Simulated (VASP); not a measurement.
# ZrSe₂: convergence, equation of state

ZrSe₂, P-3m1 (no. 164), 3 atoms in the cell. PBE; PAW potentials Zr_sv, Se (PBE set). VASP 6.6.1.

Wanted: equilibrium volume within 0.2 %; bulk modulus within 1 %.

What the run is for: equation of state; Accuracy asked: standard.

The series start from Plane-wave cutoff (eV): 300; k-point mesh: 7 × 7 × 4; Volumes: 5 from 0.92 to 1.08; Precision mode (PREC): Accurate; Electronic threshold (eV): 1e-6; Aspherical gradient terms in the spheres (LASPH): yes; Start of each volume: each volume from scratch. Each series keeps the choices made before it, and each single choice may use up half of a tolerance. Times cover all steps of a run.

## Plane-wave cutoff (eV)

| Plane-wave cutoff (eV) | Equilibrium volume (Å³/atom) | Bulk modulus (GPa) | Time (s) |
|---|---|---|---|
| 180 | 26.66 | 72.06 | 19 |
| 230 | 26.52 | 74.98 | 23 |
| 260 | 26.51 | 74.6 | 23 |
| 300 | 26.5 | 74.83 | 28 |
| 340 | 26.49 | 75.08 | 29 |
| 400 | 26.47 | 74.94 | 37 |
| 480 | 26.47 | 74.88 | 51 |
| 600 (reference) | 26.47 | 74.86 | 67 |

Chosen: 340, the loosest value from which every tighter one stays within half of the tolerance.

## k-point mesh

| k-point mesh | Equilibrium volume (Å³/atom) | Bulk modulus (GPa) | Time (s) |
|---|---|---|---|
| 2 × 2 × 2 | 27.81 | 71.81 | 16 |
| 3 × 3 × 2 | 26.77 | 74.94 | 16 |
| 4 × 4 × 2 | 26.63 | 74.48 | 17 |
| 4 × 4 × 3 | 26.61 | 74.51 | 19 |
| 6 × 6 × 3 | 26.5 | 74.8 | 24 |
| 7 × 7 × 4 | 26.49 | 75.08 | 29 |
| 8 × 8 × 5 | 26.48 | 74.93 | 36 |
| 11 × 11 × 6 (reference) | 26.47 | 74.89 | 60 |

Chosen: 7 × 7 × 4.

## Volumes

| Volumes | Equilibrium volume (Å³/atom) | Bulk modulus (GPa) | Time (s) |
|---|---|---|---|
| 5 from 0.88 to 1.12 | 26.49 | 74.82 | 27 |
| 5 from 0.92 to 1.08 | 26.49 | 75.08 | 29 |
| 7 from 0.91 to 1.09 (reference) | 26.49 | 74.95 | 42 |

Chosen: 5 from 0.88 to 1.12.

## Precision mode (PREC)

| Precision mode (PREC) | Equilibrium volume (Å³/atom) | Bulk modulus (GPa) | Time (s) |
|---|---|---|---|
| SingleN | 26.49 | 75.13 | 22 |
| Normal | 26.49 | 74.84 | 29 |
| Accurate (reference) | 26.49 | 74.82 | 27 |

Chosen: SingleN.

## Electronic threshold (eV)

| Electronic threshold (eV) | Equilibrium volume (Å³/atom) | Bulk modulus (GPa) | Time (s) |
|---|---|---|---|
| 0.001 | 26.49 | 75.17 | 22 |
| 0.0001 | 26.49 | 75.13 | 21 |
| 1e-5 | 26.49 | 75.13 | 27 |
| 1e-6 | 26.49 | 75.13 | 22 |
| 1e-7 (reference) | 26.49 | 75.13 | 28 |

Chosen: 0.001.

## Aspherical gradient terms in the spheres (LASPH)

| Aspherical gradient terms in the spheres (LASPH) | Equilibrium volume (Å³/atom) | Bulk modulus (GPa) | Time (s) |
|---|---|---|---|
| yes | 26.49 | 75.17 | 22 |
| no | 26.5 | 75.18 | 18 |

Chosen: yes; no other choice that stays within half of the tolerance saves 30 % of the time.

## Start of each volume

| Start of each volume | Equilibrium volume (Å³/atom) | Bulk modulus (GPa) | Time (s) |
|---|---|---|---|
| each volume from scratch | 26.49 | 75.17 | 22 |
| orbitals of the volume before (WAVECAR) | 26.49 | 75.13 | 14 |

Chosen: orbitals of the volume before (WAVECAR), the fastest of those that stay within half of the tolerance.

## All choices together

| Input | Equilibrium volume (Å³/atom) | Bulk modulus (GPa) | Time (s) |
|---|---|---|---|
| the program's defaults (naive) | 26.64 | 72.21 | 6.1 |
| chosen settings | 26.49 | 75.13 | 14 |
| reference settings throughout | 26.46 | 74.84 | 295 |

The tolerance is met.

## The input

INCAR:
```
ALGO     = Normal         # electronic algorithm
EDIFF    = 0.001          # SCF threshold, eV
EFERMI   = MIDGAP       
ENCUT    = 340            # plane-wave cutoff, eV
GGA      = PE             # functional
GGA_COMPAT= False        
ISIF     = 2              # what is computed and relaxed
ISMEAR   = 0              # smearing method
KPAR     = 2            
LASPH    = True           # aspherical terms in the spheres
LCHARG   = False          # write CHGCAR
LREAL    = False          # projectors in reciprocal space
LWAVE    = True           # write WAVECAR
NELM     = 120            # most SCF steps
NSW      = 0              # ionic steps
PREC     = SingleN        # precision mode
SIGMA    = 0.03           # smearing width, eV
```

KPOINTS:
```
Automatic mesh
0
Gamma
  7 7 4
  0 0 0
```

POSCAR.step1:
```
ZrSe2
1.0
    3.6395625234      0.0000000000      0.0000000000
   -1.8197812617      3.1519536040      0.0000000000
    0.0000000000      0.0000000000      5.9336943510
Zr Se
1 2
Direct
    0.0000000000      0.0000000000      0.0000000000
    0.6666666667      0.3333333333      0.7500000000
    0.3333333333      0.6666666667      0.2500000000
```

POSCAR.step2:
```
ZrSe2
1.0
    3.7204680409      0.0000000000      0.0000000000
   -1.8602340205      3.2220198374      0.0000000000
    0.0000000000      0.0000000000      6.0655971852
Zr Se
1 2
Direct
    0.0000000000      0.0000000000      0.0000000000
    0.6666666667      0.3333333333      0.7500000000
    0.3333333333      0.6666666667      0.2500000000
```

POSCAR.step3:
```
ZrSe2
1.0
    3.7980000000      0.0000000000      0.0000000000
   -1.8990000000      3.2891644836      0.0000000000
    0.0000000000      0.0000000000      6.1920000000
Zr Se
1 2
Direct
    0.0000000000      0.0000000000      0.0000000000
    0.6666666667      0.3333333333      0.7500000000
    0.3333333333      0.6666666667      0.2500000000
```

POSCAR.step4:
```
ZrSe2
1.0
    3.8724894996      0.0000000000      0.0000000000
   -1.9362447498      3.3536742825      0.0000000000
    0.0000000000      0.0000000000      6.3134425964
Zr Se
1 2
Direct
    0.0000000000      0.0000000000      0.0000000000
    0.6666666667      0.3333333333      0.7500000000
    0.3333333333      0.6666666667      0.2500000000
```

POSCAR.step5:
```
ZrSe2
1.0
    3.9442185198      0.0000000000      0.0000000000
   -1.9721092599      3.4157934362      0.0000000000
    0.0000000000      0.0000000000      6.4303846957
Zr Se
1 2
Direct
    0.0000000000      0.0000000000      0.0000000000
    0.6666666667      0.3333333333      0.7500000000
    0.3333333333      0.6666666667      0.2500000000
```

Commands (each step's output is kept before the next begins):
```
cat potpaw_PBE.64/Zr_sv/POTCAR potpaw_PBE.64/Se/POTCAR > POTCAR
cp POSCAR.step1 POSCAR
mpirun -np 2 vasp_std > vasp.out
cp POSCAR.step2 POSCAR
mpirun -np 2 vasp_std > vasp.out
cp POSCAR.step3 POSCAR
mpirun -np 2 vasp_std > vasp.out
cp POSCAR.step4 POSCAR
mpirun -np 2 vasp_std > vasp.out
cp POSCAR.step5 POSCAR
mpirun -np 2 vasp_std > vasp.out
```

Limits: Every volume keeps the cell's shape and the atoms' fractional positions, so the modulus is that of a clamped cell, stiffer than the relaxed one, above all in layered crystals.

The chosen input took VASP 6.6.1 14 s on 2 cores (Intel Xeon 6975P-C (Granite Rapids)), a shared host.

## An input that fails: cutoff far too low

It runs to its end, but against the unchanged starting input it is off by 4.1 % in the equilibrium volume, 137 % in the bulk modulus.

Changes against the starting input:
```
(all steps)
- PREC = Accurate
- NELM = 120
- ENCUT = 300
+ PREC = Low
+ NELM = 57
+ ENCUT = 140
```
